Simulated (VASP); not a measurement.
Crystal: Ni2H.

```
CELL_PARAMETERS angstrom
2.33524 0.00000 0.00000
-1.16762 2.02238 0.00000
0.00000 0.00000 3.88381
ATOMIC_POSITIONS crystal
Ni 0.00000 0.00000 0.77057
Ni 0.66667 0.33333 0.28870
H 0.33333 0.66667 0.02474
```

The cell comes from a database or a generator and needn't be the stable form of this composition.

The cell isn't the ideal one: volume scaled by 0.8.

```yaml
Program: VASP 6.6.1
Task: relaxation of cell and atoms
Functional: PBEsol
Potentials_or_basis: VASP PAW PBE potentials, release 64 (Ni, H)
Cutoff: 580 eV
k_mesh: 13 × 13 × 7
Occupations: gaussian, width 0.01 eV
Spin: collinear spin, ferromagnetic start
Starting_moments: "[1.0, 1.0, 0.0] μB"
Hubbard_terms: Ni d U = 3.5 eV, J = 1.0 eV
```

At the start: pressure 61.7 GPa; volume 6.11 Å³/atom.

**Question.** Where does the relaxation end?

**Answer.** Over 12 steps the energy falls by 197.6 meV/atom and the volume is 7.35 Å³/atom (+20.1 %); space group P3m1 (No. 156, to 0.05 Å); moment 0.41 μB per cell.

The path:
| step | energy change (eV) | largest force (eV/Å) | pressure (GPa) | volume (Å³) |
| --- | --- | --- | --- | --- |
| 1 | 0.0000 | 0.1544 | 61.66 | 18.34 |
| 2 | -0.2982 | 0.2793 | -25.38 | 25.32 |
| 3 | -0.5853 | 0.2150 | -0.13 | 22.00 |
| 4 | -0.5852 | 0.2112 | 0.65 | 21.92 |
| 5 | -0.5877 | 0.1365 | 0.62 | 21.94 |
| 6 | -0.5886 | 0.1620 | 0.62 | 21.95 |
| 7 | -0.5905 | 0.1054 | -0.44 | 22.06 |
| 8 | -0.5912 | 0.0570 | -1.59 | 22.18 |
| 9 | -0.5923 | 0.0273 | -0.81 | 22.11 |
| 10 | -0.5926 | 0.0298 | -0.09 | 22.04 |
| 11 | -0.5926 | 0.0288 | -0.13 | 22.05 |
| 12 | -0.5927 | 0.0066 | 0.02 | 22.04 |

Final structure:
```
Ni H
1.0
     2.48271    0.00000    0.00000
    -1.24136    2.15009    0.00000
     0.00000    0.00000    4.12800
Ni H
2 1
Direct
  0.00000 0.00000 0.76453
  0.66667 0.33333 0.28147
  0.33333 0.66667 0.03800
```

Caveat: the PAW data sets were made with another functional, which shifts forces and pressure a little; the U is typed as a test and isn't derived for this compound.

Time and hardware: the PBEsol+U cell relaxation behind this (3 atoms in its input) took 15 min of wall time on one MPI rank of Intel Xeon Platinum 8488C (Sapphire Rapids). The host was shared with other jobs, which can slow a run.
